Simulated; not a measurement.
# Mg3Sb2: the relaxed cell by functional

Start: a database entry of this compound, its volume slightly rescaled.

```xyz
5
Lattice="2.2796 3.9484 0.0000 -2.2796 3.9484 0.0000 0.0000 0.0000 7.2073" Properties=species:S:1:pos:R:3 pbc="T T T"
Mg    0.0000    0.0000    0.0000
Sb   -0.0002    2.6324    1.6937
Sb    0.0002    5.2645    5.5136
Mg   -0.0002    2.6324    4.5406
Mg    0.0002    5.2645    2.6667
```

Atoms and cell were relaxed at zero pressure with plane-wave PAW DFT (one set of PAW datasets, made under PBE, for all functionals; 420 eV, r2SCAN 500 eV; 8×8×5 Γ-centred mesh, fermi-dirac occupations of width 0.100 eV; no spin polarisation, no spin-orbit coupling, no dispersion correction), keeping the symmetry (P-3m1, No. 164).

**Question.** How do the functionals compare?

**Answer.** The relaxed conventional cells:

```csv
functional,a (Å),c (Å),volume (Å³/atom),formation energy (eV/atom)
LDA,4.502,7.109,24.95,-0.407
PBEsol,4.554,7.174,25.78,-0.383
PBE,4.599,7.267,26.63,-0.379
r2SCAN,4.567,7.245,26.18,-0.497
```

LDA gives the smallest volume and PBE the largest, 6.7 % more, the usual order, since LDA overbinds and PBE's gradient terms loosen the lattice. PBEsol lies 3.3 % and r2SCAN 4.9 % over LDA. The formation energies span 0.12 eV an atom, lowest under r2SCAN.

Caveats: each relaxation keeps the start's symmetry, so a distorted cell may lie lower; computed cells are at 0 K with fixed nuclei; formation energies are at zero smearing against the elements' usual phases under the same functional, gases as free molecules, uncorrected.

Run times: 5 timed runs behind this (inputs of 5 atoms) needed 11 to 27 s of wall time each (median 13 s), on 2 threads of Intel Xeon 6975P-C (Granite Rapids). Launch command: `dft run input.yaml --threads 2 --pin off --max-ram 5632MiB --backend cpu --events-out ev --progress --plain --runs-dir out`. The hosts were shared, and the program was a development build.
